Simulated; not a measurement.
Single points with PBE, PAW, spin-restricted, at the geometries given.

Problem. Rank them by pressure, from most stretched to most compressed.
A.
CsAuSe (420 eV, 5×5×4 mesh on the cell that ran, as a rule the primitive one, methfessel-paxton 0.0108 eV)
```cif
data_structure
_symmetry_space_group_name_H-M 'Cmcm'
_symmetry_Int_Tables_number 63
_cell_length_a 7.0943
_cell_length_b 8.5399
_cell_length_c 6.7943
_cell_angle_alpha 90.000
_cell_angle_beta 90.000
_cell_angle_gamma 90.000
_cell_volume 411.64
loop_
_atom_site_label
_atom_site_type_symbol
_atom_site_symmetry_multiplicity
_atom_site_Wyckoff_symbol
_atom_site_fract_x
_atom_site_fract_y
_atom_site_fract_z
_atom_site_occupancy
Cs1 Cs 4 c 0.50000 0.87210 0.25000 1
Au1 Au 4 a 0.00000 0.00000 0.00000 1
Se1 Se 4 c 0.50000 0.30360 0.25000 1
```
B.
Si (420 eV, 16×16×16 mesh on the cell that ran, as a rule the primitive one, fermi-dirac 0.0251 eV)
```
Si
1.0
     0.00000    2.64834    0.00000
     2.64834    0.00000    0.00000
     1.32417    1.32417   -2.10226
Si
1
Direct
  0.00000 0.00000 0.00000
```
C.
W (420 eV, 14×7×14 mesh on the cell that ran, as a rule the primitive one, fermi-dirac 0.0518 eV)
```
W
1.0
    -1.60235    1.60235    1.60235
     3.20471   -3.20471    3.20471
     1.60235    1.60235   -1.60235
W
2
Direct
  0.00000 0.00000 0.00000
  0.00000 0.50000 0.00000
```

Solution. C (-5.4 GPa), B (-1.0 GPa), A (3.6 GPa).

Origins: CsAuSe, a database entry at a rescaled volume; W, a database entry at a rescaled volume; Si, a known structure type with other elements, at an estimated volume.

Run times: 3 timed runs behind this took 6.6 to 96 s of wall time each, on one thread (processor not recorded). The program was a development build.
